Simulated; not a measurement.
Crystal: AgPt3.

```
CELL_PARAMETERS angstrom
3.90000 0.00000 0.00000
0.00000 3.90000 0.00000
0.00000 0.00000 3.90000
ATOMIC_POSITIONS crystal
Pt 0.50000 0.50000 0.00000
Pt 0.50000 0.00000 0.50000
Pt 0.00000 0.50000 0.50000
Ag 0.00000 0.00000 0.00000
```

Base run:

```yaml
Program: an electronic-structure code
Functional: PBEsol
Potentials_or_basis: JTH PAW
Cutoff: 1380 eV
Density_cutoff: 5520 eV
k_mesh: 7 × 7 × 7
Occupations: fermi-dirac, width 0.05 eV
Spin: no spin polarisation
```

Its results: band gap on the k mesh none (metal or under the smearing width); pressure 9.0 GPa.

The run is repeated on the same cell with these changes: potentials or basis from JTH PAW to built-in PAW earlier set; cutoff from 1380 eV to 570 eV; density cutoff from 5520 eV to 2280 eV; valence electrons from 41 to 73. What comes out?

Band gap on the k mesh none (metal or under the smearing width); pressure 8.0 GPa.

Caveats: the PAW data sets come from PBE, with cores solved anew for the run's functional, which leaves a small shift of forces and pressure (some runs).

Not every run made on this cell is shown here.

Cost: of two timed runs behind this (PBEsol band structure; inputs of 4 atoms), the shorter took 12 s of wall time and the longer 17 s, on 2 threads of Arm Neoverse V1. The hosts were shared, so the times are rough. The program was a development build.
